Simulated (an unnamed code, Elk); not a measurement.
## Core levels of Sb

```
Sb
1.0
    -1.50500    1.50500    2.48000
     1.50500   -1.50500    2.48000
     1.50500    1.50500   -2.48000
Sb
1
Direct
  0.00000 0.00000 0.00000
```

The cell comes from COD entry 9013010, which wasn't checked; take it as a given geometry.

Method: DFT, PBE, all-electron APW+lo, Dirac cores, scalar-relativistic bands (Elk 11.2.3 with local patches).

Sampling and basis: a Γ-centred 15×15×15 k mesh, Fermi–Dirac smearing of 0.0544 eV, R·Kmax = 8 on the mean sphere radius, lmax = 10, no spin polarisation; the unnamed code's LAPW agrees with Elk's plain run of this crystal in finding no gap (where the two part, Elk's levels and gaps are left out).

Levels are Kohn–Sham eigenvalues in eV below the Fermi level. Cores are solved by the Dirac equation on point nuclei, without Breit or QED terms; the bands are scalar-relativistic. These are initial-state values: measured binding energies are usually larger (except deep s levels of the heaviest atoms), while splittings and shifts carry over better.

List the core levels of Sb.

1s 30281.1, 2s 4603.0, 2p1/2 4305.9, 2p3/2 4054.0, 3s 899.13, 3p1/2 777.71, 3p3/2 731.25, 3d3/2 516.94, 3d5/2 507.28, 4s 144.59, 4p1/2 103.55, 4p3/2 94.96.

What are the spin–orbit splittings of the core shells of Sb?

2p 251.9 eV, 3p 46.5 eV, 3d 9.7 eV, 4p 8.6 eV.

Shifts from these values (positive: deeper below the Fermi level) under changes of the run:

```csv
change,Sb 1s (eV),Sb 4p3/2 (eV)
functional AM05,-32.63,-0.26
volume scaled by 1.03,-0.01,-0.02
volume scaled by 0.9405,+0.02,+0.06
volume scaled by 0.97,+0.01,+0.03
volume scaled by 1.06,-0.01,-0.04
functional LDA,-35.16,-0.43
volume scaled by 0.94,+0.02,+0.06
volume scaled by 0.98,0.00,+0.02
volume scaled by 1.01,0.00,-0.01
volume scaled by 1.04,-0.01,-0.03
volume scaled by 0.96,+0.01,+0.04
volume scaled by 0.99,0.00,+0.01
volume scaled by 1.02,0.00,-0.02
```

Wall-clock times: unnamed code, 50 s, on one thread of Arm Neoverse processors (where recorded). Some hosts were shared with other jobs. The unnamed code was a development build.
